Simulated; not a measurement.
## ThB2Pd2C: relax at fixed volume, PBE (computed with an electronic-structure code, plane waves, PAW)

```
B C Pd Th
1.0
    -1.92386    1.92386    5.39144
     1.92386   -1.92386    5.39144
     1.92386    1.92386   -5.39144
B C Pd Th
2 1 2 1
Direct
  0.13755 0.13755 0.00000
  0.86245 0.86245 0.00000
  0.00000 0.00000 0.00000
  0.75000 0.25000 0.50000
  0.25000 0.75000 0.50000
  0.50000 0.50000 0.00000
```

Launched as:

```bash
dft run input.yaml --threads 8 --pin off --max-ram 12288MiB --backend cpu --events-out ev --progress --plain --runs-dir out
```

The input:

```yaml
crystal:
  lattice:
    - [-1.9238631382, 1.9238631382, 5.3914388522]
    - [1.9238631382, -1.9238631382, 5.3914388522]
    - [1.9238631382, 1.9238631382, -5.3914388522]
  atoms:
    - { symbol: B, position: [0.1375503201, 0.1375503201, 0.0] }
    - { symbol: B, position: [0.8624496799, 0.8624496799, 0.0] }
    - { symbol: C, position: [0.0, 0.0, 0.0] }
    - { symbol: Pd, position: [0.75, 0.25, 0.5] }
    - { symbol: Pd, position: [0.25, 0.75, 0.5] }
    - { symbol: Th, position: [0.5, 0.5, 0.0] }
basis:
  ecutwfc: 420
  ecutrho_ratio: 4
kpoints:
  mp_grid: { grid: [8, 8, 8] }
hamiltonian:
  xc: pbe
scf:
  occupations: { method: gaussian, width: 0.05 }
output:
  forces: true
  stress: true
  eigenvalues: true
relax:
  f_tol: 0.01
  max_steps: 40
  cell: { stress_tol: 0.1, fix: [volume] }
```

Output (shortened):

```
Engine: dft, aarch64-unknown-linux-gnu
Crystal: 6 atoms, lattice volume = 79.820 Å³
Basis set: ecut = 420 eV, 1567 PW (Γ), FFT grids on a1+a3, a2+a3, a3, exchange–correlation on 54×54×90 points (8 copies of the dense FFT grid, shifted against one another)
Bands: 35, of which v1, the nominal top of the filled ones, is band 29 counted from 1 (28 counted from 0)
Symmetry: 16 space group operations
Space group: I4/mmm (ITA 139), of the structure as read, at distance tolerance 4.3e-5 Å
k-points: 59 of 512
Initial wavefunctions: pseudopotential atomic-orbital guess
Functional: x = pbe(κ = 0.804, μ = 0.2195149727645171), c = pbe(β = 0.06672455060314922)
SCF iter   1: F=—  HF=-27745.174420 eV  |F-HF|=—  |Δ(HF+E_count)|=         —  Δρ=4.12e-3  dr2=1.20e-2  ethr=1.77e-3  ⟨swp⟩=5.5  Hψ=7710  notcnv=0
[…]
Fermi energy:    16.846788 eV
--- Forces (eV/Å), atoms counted from 1 ---
  atom   1  B     -0.00000000     0.00000000     0.00086021
  atom   2  B     -0.00000000     0.00000000    -0.00086021
  atom   3  C      0.00000000     0.00000000     0.00000000
  atom   4  Pd     0.00000000     0.00000000     0.00000000
  atom   5  Pd     0.00000000     0.00000000     0.00000000
  atom   6  Th    -0.00000000     0.00000000     0.00000000
--- Stress (GPa, compression-positive) ---
        0.018699       0.000000       0.000000
        0.000000       0.018699       0.000000
        0.000000      -0.000000      -0.008309
  P = ⅓ Tr σ = 0.0097 GPa (0.097 kbar)
--- Relaxed structure (3 steps of the walk, 3 accepted, 1 SCFs on fresh bases) ---
  F+E_penalty+E_count = -27745.17591337 eV   max|allowed force component| = 8.602e-4 eV/Å   (the final SCF, on the basis selected at the relaxed cell)
  cell:  # Å, volume = 79.8202 Å³
    - [-1.9237688530170123, 1.9237688530170123, 5.391967341113635]
    - [1.9237688530170123, -1.9237688530170123, 5.391967341113635]
    - [1.9237688530170123, 1.9237688530170123, -5.391967341113635]
  atoms:
    - { symbol: B, position: [0.13802400540826387, 0.13802400540826387, -7.438297772782121e-36] }
    - { symbol: B, position: [0.861975994591736, 0.861975994591736, 2.6590423712132293e-35] }
    - { symbol: C, position: [-1.340646658783356e-20, -1.3406466587833513e-20, 2.245248023132809e-35] }
    - { symbol: Pd, position: [0.75, 0.24999999999999994, 0.49999999999999994] }
    - { symbol: Pd, position: [0.24999999999999994, 0.75, 0.49999999999999994] }
    - { symbol: Th, position: [0.49999999999999994, 0.49999999999999994, 2.8150683770628657e-35] }
```

In short: gap on the mesh zero (metallic on this mesh); pressure 0.0 GPa; the cell vectors change by under 0.002 Å.

Time: 6.9 s on 8 threads of Arm Neoverse V1, on a shared host, peak memory 0.6 GiB.

Caveats: its cell was relaxed in this study with PBE, without a dispersion term; spin–orbit coupling is left out; the structure was taken from the Materials Project database, whose cells are computed, and wasn't matched to a measured crystal.
